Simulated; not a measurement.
**YZnPO: P jump into a vacancy**

Computed with an electronic-structure code, DFT PBE, scalar-relativistic, plane waves, PAW. Cutoff 420 eV, Γ-centred 4×4×2 k-points, Gaussian smearing of 0.05 eV. No spin polarisation.

The perfect supercell:

```cif
data_structure
_symmetry_space_group_name_H-M 'P 1'
_symmetry_Int_Tables_number 1
_cell_length_a 6.7493
_cell_length_b 6.7493
_cell_length_c 10.3888
_cell_angle_alpha 83.784
_cell_angle_beta 77.493
_cell_angle_gamma 60.000
_cell_volume 400.11
loop_
_atom_site_label
_atom_site_type_symbol
_atom_site_fract_x
_atom_site_fract_y
_atom_site_fract_z
_atom_site_occupancy
Y1 Y 0.28706 0.66667 0.13882 1
Y2 Y 0.95373 0.33333 0.13882 1
Y3 Y 0.62039 0.00000 0.13882 1
Y4 Y 0.04627 0.66667 0.86118 1
Y5 Y 0.71294 0.33333 0.86118 1
Y6 Y 0.37961 0.00000 0.86118 1
Zn1 Zn 0.47034 0.66667 0.58898 1
Zn2 Zn 0.13701 0.33333 0.58898 1
Zn3 Zn 0.80367 0.00000 0.58898 1
Zn4 Zn 0.86299 0.66667 0.41102 1
Zn5 Zn 0.52966 0.33333 0.41102 1
Zn6 Zn 0.19633 0.00000 0.41102 1
P1 P 0.77847 0.66667 0.66458 1
P2 P 0.44514 0.33333 0.66458 1
P3 P 0.11181 0.00000 0.66458 1
P4 P 0.55486 0.66667 0.33542 1
P5 P 0.22153 0.33333 0.33542 1
P6 P 0.88819 0.00000 0.33542 1
O1 O 0.36125 0.66667 0.91625 1
O2 O 0.02792 0.33333 0.91625 1
O3 O 0.69458 0.00000 0.91625 1
O4 O 0.97208 0.66667 0.08375 1
O5 O 0.63875 0.33333 0.08375 1
O6 O 0.30542 0.00000 0.08375 1
```

Atom 13 (P) is removed, leaving a vacancy of charge +3 (uniform background), and atom 15 jumps 3.90 Å into it. The vacancy and the half-way point are each relaxed at fixed cell, keeping their symmetry. The supercell is small, and one in 6 of its P atoms is missing.

Task: How high does the half-way point lie?

Result: 2.71 eV above the relaxed vacancy, with the jumping atom 0.40 Å off the straight line. This is the barrier if that point is a first-order saddle, which wasn't checked.

Cost: 2 runs of about 40 core-minutes in all, on Arm Neoverse V1 (shared hosts).